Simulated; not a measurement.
Write the native input for the program that does the following.

```yaml
Task: relaxation of cell and atoms
Functional: RPBE
Potentials_or_basis: built-in PAW
Cutoff: "420 eV (not typed: the program's choice for these potentials)"
k_mesh: 9 × 9 × 5
Occupations: fermi-dirac, width 0.05 eV
Spin: no spin polarisation
```

The system is PtS2.

```
Pt S
1.0
     3.54320    0.00000    0.00000
    -1.77160    3.06850    0.00000
     0.00000    0.00000    5.03880
Pt S
1 2
Direct
  0.00000 0.00000 0.00000
  0.66667 0.33333 0.77300
  0.33333 0.66667 0.22700
```

These files were run (other wordings do the same):

input.yaml

```yaml
crystal:
  lattice:
    - [3.5432, 0.0, 0.0]
    - [-1.7716, 3.0685012107, 0.0]
    - [0.0, 0.0, 5.0388]
  atoms:
    - { symbol: Pt, position: [0.0, 0.0, 0.0] }
    - { symbol: S, position: [0.6666666667, 0.3333333333, 0.773] }
    - { symbol: S, position: [0.3333333333, 0.6666666667, 0.227] }
hamiltonian:
  xc: rpbe
  pseudopotentials: { kind: paw }
kpoints:
  mp_grid: { grid: [9, 9, 5] }
scf:
  occupations: { method: fermi_dirac, width: 0.05 }
output:
  forces: true
  stress: true
relax:
  f_tol: 0.01
  max_steps: 40
  cell: { stress_tol: 0.05 }
```

Potentials or basis: built-in PAW.

The run is started by

```sh
$ dft run input.yaml --threads 2 --pin off --max-ram 5632MiB --backend cpu --events-out ev --progress --plain --runs-dir out
```

Results of the run:

```json
{
 "Relaxed volume": "27.23 Å³/atom",
 "Relaxed cell": "a = 3.602 Å, b = 3.602 Å, c = 7.271 Å, α = 90.00°, β = 90.00°, γ = 120.00°",
 "Space group after relaxing (to 0.05 Å)": "P-3m1 (No. 164)",
 "Energy gained by relaxing": "130.7 meV/atom",
 "Ionic steps": "18",
 "Pressure after relaxing": "0.0 GPa",
 "Band gap on the k mesh": "1.72 eV"
}
```

Caveat: the volume moved by over 15 %; odd divisions of the mesh miss points on the zone boundary, where band edges often lie, so the gap on the mesh can be too wide; the plane-wave basis is chosen anew once the cell has moved, so the energies of steps on either side of that aren't comparable; spin-orbit coupling is left out, which moves the levels of the heavy elements; this functional lacks dispersion, which binds the layers, so the pressure and a relaxed spacing across them are unreliable, and here the layers came unbound; the volume moved by +49 % from the deposited cell, more than functionals usually miss; the PAW data sets come from PBE, with cores solved anew for the run's functional, which leaves a small shift of forces and pressure.

It took 18 s on 2 threads of Intel(R) Xeon(R) Platinum 8488C (Sapphire Rapids), on a shared host, peak memory 0.45 GiB.
